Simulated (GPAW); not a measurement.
Runs of GPAW 26.7.0 on TaC. Symmetry: Fm-3m, No. 225, cubic system. The conventional cell has a = 4.446 Å, b = 4.446 Å, c = 4.446 Å, α = 90.00°, β = 90.00°, γ = 90.00°. Ta (site symmetry m-3m) is surrounded by 6 C at 2.22 Å. Around C (site symmetry m-3m) lie 6 Ta at 2.22 Å. 

```csv
task,level,potentials or basis,spin,k mesh,cutoff (eV),maxiter,ranks,band path,band points,spin axis theta (degrees),mesh quality,gap on the mesh (eV),pressure (GPa),V0 of scaled cells (Å³/atom),B0 (GPa)
equation of state,revPBE+D4,"the program's PAW data sets (release 1.2.1) made for this functional, pw",off,8 × 8 × 8,800,150,-,-,-,-,not flagged,-,-,(b),(a)
single point,PBE0,"GPAW PAW data sets (gpaw-data 1.2.1), pw",off,4 × 4 × 4,600,60,4,-,-,-,coarse,none,-,-,-
equation of state,BEEF-vdW,"GPAW PAW data sets (gpaw-data 1.2.1), pw",off,8 × 8 × 8,800,150,-,-,-,-,not flagged,-,-,11.30,(c)
single point,HSE06,"GPAW PAW data sets (gpaw-data 1.2.1), pw",off,4 × 4 × 4,600,60,4,-,-,-,coarse,none,-,-,-
single point,B3LYP,"GPAW PAW data sets (gpaw-data 1.2.1), pw",off,4 × 4 × 4,600,60,-,-,-,-,coarse,none,-,-,-
band structure,WC,"PAW data sets generated in the run's folder for this functional, pw","SOC, no magnetisation",8 × 8 × 8,800,150,-,"GXWKGLUWLK,UX",100,0,not flagged,-,0.1,-,-
band structure,PBE,"GPAW PAW data sets (gpaw-data 1.2.1), other valence, pw",off,8 × 8 × 8,800,150,-,"GXWKGLUWLK,UX",80,-,not flagged,-,14.7,-,-
equation of state,PBE+D3,"GPAW PAW data sets (gpaw-data 1.2.1), pw",off,8 × 8 × 8,800,150,-,-,-,-,not flagged,-,-,11.04,338
```

Alike in all rows: cell as given; smearing fermi-dirac 0.05 eV.

Problem. Estimate the missing entries.

Solution. (a) 332; (b) 11.09; (c) 324.

Caveats: some runs use coarse meshes; the PAW data sets were made with another functional, which shifts forces and pressure a little (some runs); exact exchange converges slowly with the k mesh, and this mesh is small (some runs); spin-orbit coupling was added after a scalar SCF, so levels and gaps hold it while energy, forces, pressure and moments don't (some runs); this program's spin-orbit splittings come out too wide for heavy elements (some runs); spin-orbit coupling is left out, which moves the levels of the heavy elements (some runs).

A k mesh can miss the band edges, and rows without SOC leave out spin-orbit coupling on Ta.

A gap of «none» marks a metal or a gap under the smearing width.

The runs don't all hold the same shells in valence.

Cost: 8 timed runs behind this (inputs of 2 atoms) took 35 s to 31 min of wall time each (median 1.8 min), on 1 to 4 threads or MPI ranks of Arm Neoverse V1 or Arm Neoverse V2. Among them: PBE band structure, 35 s on one thread; WC band structure, 47 s on one thread; BEEF-vdW equation of state, 1.8 min on one thread; revPBE+D4 equation of state, 1.9 min on one thread; HSE06 single point, 7.7 min on 4 MPI ranks; B3LYP single point, 31 min on one thread. The times give a sense of scale, and aren't a controlled comparison. The hosts were shared with other jobs, which can slow a run.
